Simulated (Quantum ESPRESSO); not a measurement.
The system is TiS.

```
CELL_PARAMETERS angstrom
3.26717 0.00000 0.00000
-1.63359 2.82945 0.00000
0.00000 0.00000 3.21706
ATOMIC_POSITIONS crystal
Ti 0.66667 0.33333 0.00000
S 0.00000 0.00000 0.50000
```

The cell comes from a database or a generator and needn't be the stable form of this composition.

- Program: Quantum ESPRESSO 7.5
- Task: single point
- Functional: PBE
- Potentials or basis: SSSP 1.3 efficiency PBE
- Cutoff: 748 eV
- Density cutoff: 5987 eV
- k mesh: 9 × 9 × 8
- Occupations: fermi-dirac, width 0.05 eV
- Spin: no spin polarisation

On this cell: pressure 0.2 GPa; largest force under 0.003 eV/Å; band gap on the k mesh none (metal or under the smearing width).

The same run follows on a disturbed copy (atoms moved at random, drawn with an rms of 0.05 Å):

```xyz
2
Lattice="3.2672 0.0000 0.0000 -1.6336 2.8295 0.0000 0.0000 0.0000 3.2171" Properties=species:S:1:pos:R:3 pbc="T T T"
Ti    1.6452    0.9119   -0.0008
S     0.0022   -0.0213    1.5828
```

Question: What does the disturbed cell give?

Answer: The energy (extrapolated to zero smearing) moves by +1.5 meV/atom; pressure 0.2 GPa; largest force 0.222 eV/Å; band gap on the k mesh none (metal or under the smearing width).

Forces on the atoms (eV/Å):
```
Ti  -0.092  0.097 -0.177
S    0.092 -0.097  0.177
```

Stress tensor (GPa, compression positive):
```
 0.51 -0.22  0.05
-0.22  0.03 -0.05
 0.05 -0.05  0.11
```

Of two timed runs behind this (PBE single point; inputs of 2 atoms), the shorter took 21 s of wall time and the longer 88 s, on one thread of Arm Neoverse V2. Launch command: `OMP_NUM_THREADS=1 pw.x -in pw.in > pw.out`. The hosts were shared, so the times are rough.
